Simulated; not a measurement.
This script drives the program's Python interface.

`pbse.py`
```python
import logging
import sys

import dft as az
import numpy as np

logging.basicConfig(stream=sys.stdout, format='%(name)s: %(message)s')
log = logging.getLogger('calc')
log.setLevel(logging.INFO)


def main() -> None:
    system = (
        az.Lattice.of((0.0, 3.06065, 3.06065), (3.06065, 0.0, 3.06065), (3.06065, 3.06065, 0.0))
        .atom('Pb', (0.0, 0.0, 0.0))
        .atom('Se', (0.5, 0.5, 0.5))
    )

    job = (
        system.calculation()
        .functional('lda')
        .pseudopotentials('paw')
        .basis(550)
        .occupations('fixed')
        .scf(tolerance=1e-10)
        .kpoints(6, 6, 6)
    )
    result = job.elastic('relaxed_ion', amplitude=0.003).run(threads=1, backend='cpu')
    elastic = result.elastic

    C = np.asarray(elastic.c_gpa)
    for i in range(6):
        for j in range(i, 6):
            if abs(C[i, j]) > 0.05:
                log.info(f'C{i + 1}{j + 1} = {C[i, j]:.1f} GPa')
    print('smallest eigenvalue of C:', round(elastic.stability.min_eigenvalue_gpa, 1), 'GPa; tensor positive definite:', elastic.stability.min_eigenvalue_gpa > 0)
    if elastic.stability.min_eigenvalue_gpa > 0:
        m = elastic.moduli
        anisotropy = 5 * m.g_voigt_gpa / m.g_reuss_gpa + m.k_voigt_gpa / m.k_reuss_gpa - 6
        log.info(f'Voigt K {m.k_voigt_gpa:.1f} G {m.g_voigt_gpa:.1f}; Reuss K {m.k_reuss_gpa:.1f} G {m.g_reuss_gpa:.1f}; universal anisotropy index {anisotropy:.3f}')


if __name__ == '__main__':
    main()
```

It is started by `python pbse.py`. Estimate its wall time and peak memory on 1 thread of Arm Neoverse V1, on a shared host.

It took about 24 s, with a peak of 0.46 GiB, for 1 run of the engine.

```console
$ python pbse.py
calc: C11 = 126.6 GPa
calc: C12 = 9.7 GPa
calc: C13 = 9.7 GPa
calc: C22 = 126.6 GPa
calc: C23 = 9.7 GPa
calc: C33 = 126.6 GPa
calc: C44 = 19.0 GPa
calc: C55 = 19.0 GPa
calc: C66 = 19.0 GPa
smallest eigenvalue of C: 19.0 GPa; tensor positive definite: True
calc: Voigt K 48.7 G 34.8; Reuss K 48.7 G 26.1; universal anisotropy index 1.677
```

Notes:
- The Fermi level of a run with fixed occupations marks the highest occupied state on its mesh, not mid-gap.
- A positive definite tensor excludes instabilities under uniform strain alone; phonons elsewhere in the zone can still be imaginary.
- The cell stands under -2.2 GPa at these settings.
- Spin-orbit coupling, which matters for elements this heavy, is left out.
- The structure is a deposited one; some such entries were measured under pressure or heat, so a shift against it needn't be the functional's error alone.
- The constants belong to the cell that was strained; where it wasn't relaxed first it may be under stress.
